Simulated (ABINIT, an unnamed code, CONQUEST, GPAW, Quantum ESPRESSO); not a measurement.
# One calculation of CuPd, 5 ways

```
Pd Cu
1.0
     2.98800    0.00000    0.00000
     0.00000    2.98800    0.00000
     0.00000    0.00000    2.98800
Pd Cu
1 1
Direct
  0.50000 0.50000 0.50000
  0.00000 0.00000 0.00000
```

Alike in all runs: task single point; functional PBEsol; k mesh 9 × 9 × 9; occupations fermi-dirac, width 0.05 eV; no spin polarisation; no spin-orbit coupling. Pressure is positive in compression and, in plane waves, holds the error of the finite cutoff.

```tsv
program and potentials	plane-wave cutoff (eV)	notes	pressure (GPa)
GPAW, PAW data sets generated for this functional	600	13.5 valence electrons an atom on average; this data set often lies off other programs	-3.43
unnamed code, all-electron LAPW, scalar-relativistic	-	-	-4.56
Quantum ESPRESSO, GBRV 1.5 PBEsol	762	17.5 valence electrons an atom on average	-4.27
ABINIT, PseudoDojo NC SR PBEsol v0.4.1 standard	1252	18.5 valence electrons an atom on average	?
CONQUEST, PseudoDojo NC PBEsol, DZP, grid cutoff 150 Ha	-	atomic basis; 18.5 valence electrons an atom on average	-3.41
```

Question: Estimate from the other rows what the run with ABINIT, PseudoDojo NC SR PBEsol v0.4.1 standard gave.

Answer: Pressure -4.75 GPa. The other rows, which needn't bracket it: pressure -4.56 to -3.41.

The unnamed code was a development build. The version of Quantum ESPRESSO was 7.5.
